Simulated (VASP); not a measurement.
TmI2: single point with PBE

TmI2:

```
Tm I
1.0
     4.09015    0.00000    0.00000
    -2.04508    3.54217    0.00000
     0.00000    0.00000    7.60927
Tm I
1 2
Direct
  0.00000 0.00000 0.00000
  0.33333 0.66667 0.24924
  0.66667 0.33333 0.75076
```

The cell comes from a database or a generator and needn't be the stable form of this composition.

```
Program             : VASP 6.6.1
Task                : single point
Functional          : PBE
Potentials or basis : VASP PAW PBE potentials, release 64 (Tm, I)
Cutoff              : 520 eV
k mesh              : 8 × 8 × 4
Occupations         : gaussian, width 0.013 eV
Spin                : collinear spin, ferromagnetic start
Starting moments    : [2.0, 0.0, 0.0] μB
```

```
Pressure                                              : 1.2 GPa
Largest force                                         : 0.311 eV/Å
Band gap on the k mesh                                : none (metal or under the smearing width)
Net moment                                            : 1.00 μB per cell
Site moments                                          : Tm +1.07; I +0.00 μB
Valence electrons inside the program's atomic spheres : Tm 21.14; I 4.37
```

Forces in eV/Å, atoms in the order of the input:
```
Tm   0.000  0.000  0.000
I    0.000  0.000  0.311
I    0.000  0.000 -0.311
```

Stress tensor (GPa, compression positive):
```
1.75 0.00 0.00
0.00 1.75 0.00
0.00 0.00 0.17
```

Levels at points of the mesh, in eV from the Fermi level:
Spin up:
| k point | band 17 | band 18 | band 19 | band 20 | band 21 | band 22 |
| --- | --- | --- | --- | --- | --- | --- |
| (0.00, 0.00, 0.00) | -0.98 | -0.98 | -0.85 | 0.84 | 1.82 | 1.84 |
| (0.50, 0.00, 0.00) | -0.99 | -0.97 | -0.95 | 0.10 | 2.58 | 3.03 |
| (0.00, 0.00, 0.50) | -0.98 | -0.98 | -0.90 | 1.41 | 1.82 | 1.82 |
| (0.50, 0.00, 0.50) | -0.98 | -0.97 | -0.95 | 0.04 | 2.40 | 2.43 |
Spin down:
```csv
k point,band 14,band 15,band 16,band 17,band 18,band 19,band 20,band 21,band 22,band 23
"(0.00, 0.00, 0.00)",-0.48,-0.48,-0.25,-0.09,0.08,0.08,0.78,1.80,1.84,1.84
"(0.50, 0.00, 0.00)",-0.48,-0.47,-0.33,-0.12,0.01,0.01,0.03,2.59,2.98,4.22
"(0.00, 0.00, 0.50)",-0.48,-0.48,-0.30,-0.09,0.07,0.07,1.39,1.81,1.81,2.75
"(0.50, 0.00, 0.50)",-0.47,-0.46,-0.33,-0.12,-0.03,0.01,0.01,2.39,2.40,3.96
```

It took 21 min on 1 thread of Intel(R) Xeon(R) Platinum 8488C (Sapphire Rapids), with other jobs on the host, peak memory 0.4 GiB.

Caveat: the magnetic or orbital state may not be the lowest; spin-orbit coupling is left out, which moves the levels of the heavy elements; this functional lacks dispersion, which binds the layers, so the pressure and a relaxed spacing across them are unreliable; without U or exact exchange the f levels are misplaced, which can close gaps and shift moments and volumes. The state reached can hang on the start; a lower one may exist.
